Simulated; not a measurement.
## BN: equation of state with r2SCAN

The system is BN.

```xyz
4
Lattice="2.4982 0.0000 0.0000 -1.2491 2.1635 0.0000 0.0000 0.0000 6.6357" Properties=species:S:1:pos:R:3 pbc="T T T"
N     1.2491    0.7212    1.6589
N     0.0000    1.4424    4.9768
B     1.2491    0.7212    4.9768
B     0.0000    1.4424    1.6589
```

```yaml
Program: an electronic-structure code
Task: equation of state
Functional: r2SCAN
Potentials_or_basis: all-electron LAPW, scalar-relativistic
Basis_error_allowed: 0.002 eV/atom
k_mesh: 12 × 12 × 4
Occupations: fermi-dirac, width 0.05 eV
Spin: no spin polarisation
```

```json
{
  "Equilibrium volume": "9.01 Å³/atom",
  "Bulk modulus at fixed shape and positions": "249 GPa",
  "Pressure derivative of the bulk modulus": "3.6"
}
```

Energy against volume, from the lowest point:
```tsv
volume (Å³/atom)	energy (meV/atom)
8.429	31.74
8.608	14.55
8.787	4.17
8.967	0.00
9.146	1.51
9.325	8.19
9.505	19.60
```

All runs of the series together: 68 s on 2 threads of Arm Neoverse V1, on a shared host.

Caveat: the cell was scaled at fixed shape and fractional positions, which overstates the stiffness of a crystal with free parameters, most of all of layers and chains.
